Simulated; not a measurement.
Input and command of a calculation (plane waves; scalar-relativistic PAW potentials unless the input names others):

```yaml
crystal:
  lattice:
    - [3.560595159, 0.0, 0.0]
    - [-1.7802975795, 3.0835658603, 0.0]
    - [0.0, 0.0, 17.38239018]
  atoms:
    - { symbol: Te, position: [0.3333333333, 0.6666666667, 0.89683313] }
    - { symbol: Te, position: [0.3333333333, 0.6666666667, 0.10316687] }
    - { symbol: W, position: [-0.0234937213, -0.0171985977, 0.0] }
basis:
  ecutwfc: 420
kpoints:
  mp_grid: { grid: [12, 12, 2] }
hamiltonian:
  xc: pbe
  dispersion: d3bj
scf:
  occupations: { method: gaussian, width: 0.05 }
  convergence: { dr2_threshold: 1.0e-16 }
  max_iter: 60
output:
  forces: true
  eigenvalues: true
  stress: true
```

```bash
dft run input.yaml --threads 1 --pin off --max-ram 2560MiB --backend cpu --events-out ev --progress --plain --runs-dir out
```

Abridged log:
```
Basis set: ecut = 420 eV, 3677 PW (Γ), exchange–correlation on 48×48×240 points (8 copies of the dense FFT grid, shifted against one another)
Bands: 28, of which v1, the nominal top of the filled ones, is band 23 counted from 1 (22 counted from 0)
Symmetry: 2 space group operations
k-points: 148 of 288 (time reversal used)
SCF iter   1: F=—  HF=-24346.022204 eV  |F-HF|=—  |Δ(HF+E_count)|=         —  Δρ=2.82e-3  dr2=7.09e-3  ethr=1.77e-3  ⟨swp⟩=9.4  Hψ=21430  notcnv=0
SCF iter   2: F=—  HF=-24346.027014 eV  |F-HF|=—  |Δ(HF+E_count)|=   4.81e-3  Δρ=1.52e-3  dr2=2.13e-3  ethr=1.54e-5  ⟨swp⟩=2.1  Hψ=8928  notcnv=0  defer=112
SCF iter   3: F=—  HF=-24346.029622 eV  |F-HF|=—  |Δ(HF+E_count)|=   2.61e-3  Δρ=3.68e-4  dr2=6.47e-4  ethr=4.64e-6  ⟨swp⟩=2.0  Hψ=5378  notcnv=0
automatic band count: iteration 3 solves 27 bands in place of 28: the levels show a gap, and the empty bands left out lie too high to hold charge; the band table lists the bands solved (type scf.n_extra_bands for more)
SCF iter   4: F=—  HF=-24346.029577 eV  |F-HF|=—  |Δ(HF+E_count)|=   4.52e-5  Δρ=1.45e-4  dr2=1.50e-4  ethr=1.41e-6  ⟨swp⟩=2.0  Hψ=4944  notcnv=0
SCF iter   5: F=—  HF=-24346.029567 eV  |F-HF|=—  |Δ(HF+E_count)|=   9.82e-6  Δρ=5.14e-5  dr2=1.11e-5  ethr=3.25e-7  ⟨swp⟩=2.0  Hψ=4599  notcnv=0
SCF iter   6: F=—  HF=-24346.029583 eV  |F-HF|=—  |Δ(HF+E_count)|=   1.59e-5  Δρ=1.43e-5  dr2=9.10e-7  ethr=2.40e-8  ⟨swp⟩=2.0  Hψ=5309  notcnv=0
SCF iter   7: F=—  HF=-24346.029610 eV  |F-HF|=—  |Δ(HF+E_count)|=   2.69e-5  Δρ=3.03e-6  dr2=3.72e-8  ethr=1.98e-9  ⟨swp⟩=2.0  Hψ=5100  notcnv=0
SCF iter   8: F=—  HF=-24346.029610 eV  |F-HF|=—  |Δ(HF+E_count)|=   1.41e-8  Δρ=6.97e-7  dr2=1.23e-9  ethr=8.09e-11  ⟨swp⟩=2.1  Hψ=6473  notcnv=0
SCF iter   9: F=—  HF=-24346.029610 eV  |F-HF|=—  |Δ(HF+E_count)|=   1.08e-9  Δρ=1.37e-7  dr2=3.42e-11  ethr=2.67e-12  ⟨swp⟩=2.1  Hψ=5566  notcnv=0
SCF iter  10: F=—  HF=-24346.029610 eV  |F-HF|=—  |Δ(HF+E_count)|=  1.56e-10  Δρ=3.52e-8  dr2=3.87e-12  ethr=7.44e-14 (applied; sched 1.00e-12)  ⟨swp⟩=2.2  Hψ=7070  notcnv=0
SCF iter  11: F=—  HF=-24346.029610 eV  |F-HF|=—  |Δ(HF+E_count)|=  3.27e-11  Δρ=7.56e-9  dr2=1.47e-13  ethr=8.42e-15 (applied; sched 1.00e-12)  ⟨swp⟩=2.3  Hψ=6969  notcnv=0
SCF iter  12: F=—  HF=-24346.029610 eV  |F-HF|=—  |Δ(HF+E_count)|=    0.00e0  Δρ=1.88e-9  dr2=8.25e-15  ethr=3.20e-16 (applied; sched 1.00e-12)  ⟨swp⟩=3.2  Hψ=8160  notcnv=0
SCF iter  13: F=—  HF=-24346.029610 eV  |F-HF|=—  |Δ(HF+E_count)|=  1.09e-11  Δρ=5.35e-10  dr2=5.22e-16  ethr=1.79e-17 (applied; sched 1.00e-12)  ⟨swp⟩=3.3  Hψ=8777  notcnv=0
SCF iter  14: F=-24346.029610 eV  HF=-24346.029610 eV  |F-HF|=1.46e-11  |Δ(HF+E_count)|=    0.00e0  Δρ=1.61e-10  dr2=8.94e-17  ethr=1.00e-12  ⟨swp⟩=3.3  Hψ=11122  notcnv=0
SCF 1 converged in 14 iterations: F = -24346.029610 eV  dr2 = 8.94e-17
SCF converged after 14 iterations
Free energy (F): -24346.029610 eV
Harris-Foulkes:  -24346.029610 eV  (|F-HF|=1.46e-11)
Internal energy: -24346.029610 eV  (E = F + TS)
E sigma→0 (E₀):  -24346.029610 eV
Fermi energy:    2.691999 eV
  E_disp       = -1.144631  (pairwise vdW)
--- Forces (eV/Å), atoms counted from 1 ---
  atom   1  Te    -0.41731391    -0.40081080    -0.20719267
  atom   2  Te    -0.41731391    -0.40081080     0.20719267
  atom   3  W      0.83462783     0.80162160     0.00000000
--- Stress (GPa, compression-positive) ---
       -0.290572       0.342803       0.000000
        0.342803      -0.984060       0.000000
        0.000000       0.000000       0.606690
  P = ⅓ Tr σ = -0.2226 GPa (-2.226 kbar)
```

One setting here is needlessly strict: a threshold far tighter than needed (scf.convergence.dr2_threshold: not typed → 1e-16). It leaves the result as it was and can only cost iterations: the run converged in 14 SCF iterations (reference: 7) with an energy at zero smearing within 0.01 meV/atom of the reference's, pressure -0.22 GPa, largest force 1.157 eV/Å, gap on the mesh 1.02 eV. A reference run from the same start on usual settings converged with pressure -0.22 GPa, largest force 1.157 eV/Å, gap on the mesh 1.02 eV.

It took 2.3 min on 1 thread of Intel(R) Xeon(R) Processor @ 2.50GHz (Skylake/Cascade Lake), on a shared host, peak memory 0.82 GiB.